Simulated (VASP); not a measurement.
Runs of VASP 6.6.1 on TiPbO3. It takes space group Pm-3m (No. 221, cubic). The conventional cell has a = 3.969 Å, b = 3.969 Å, c = 3.969 Å, α = 90.00°, β = 90.00°, γ = 90.00°. Pb (site symmetry m-3m) has 12 O at 2.81 Å as nearest neighbours. Ti (site symmetry m-3m) has 6 O at 1.98 Å as nearest neighbours. O (site symmetry 4/mmm) is surrounded by 2 Ti at 1.98 Å. Measurements of this composition are mostly on another form, of space group No. 99.

```tsv
task	level	cell	cutoff (eV)	smearing	gap on the mesh (eV)	pressure (GPa)	relaxed volume (Å³/atom)
band structure	AM05	as given	520	fermi-dirac 0.05 eV	1.80	-	-
relaxation of cell and atoms	AM05	relaxed	600	fermi-dirac 0.05 eV	1.77	0.0	12.09
relaxation of cell and atoms	PW91	relaxed	600	fermi-dirac 0.05 eV	1.80	0.0	12.47
single point	PBE	as given	520	gaussian 0.011 eV	(a)	0.0	-
```

Alike in all rows: potentials or basis VASP PAW PBE potentials, release 64 (Pb_d, Ti_sv, O); no spin polarisation; k mesh 7 × 7 × 7.

Question: Fill in the values left out.

Answer: (a) 1.83.

Caveats: spin-orbit coupling is left out, which as a rule narrows the gap of such compounds by several tenths of an eV; the PAW data sets were made with another functional, which shifts forces and pressure a little (some runs); an odd mesh through Γ misses points on the zone boundary, where band edges often lie (some runs); the mesh misses the band edges, which the band path finds closer together (some runs).

A k mesh can miss the band edges, and the runs leave out spin-orbit coupling on Pb.

Wall-clock times with 5 atoms in the input: PBE single point, 37 s; PW91 cell relaxation, 77 s; AM05 band structure, 2.4 min; AM05 cell relaxation, 4.2 min. They ran on one MPI rank of Intel Xeon Platinum 8259CL (Skylake/Cascade Lake). Launch command: `mpirun -np 1 vasp_std > vasp.out`. The times give a sense of scale, and aren't a controlled comparison. The hosts were shared with other jobs.
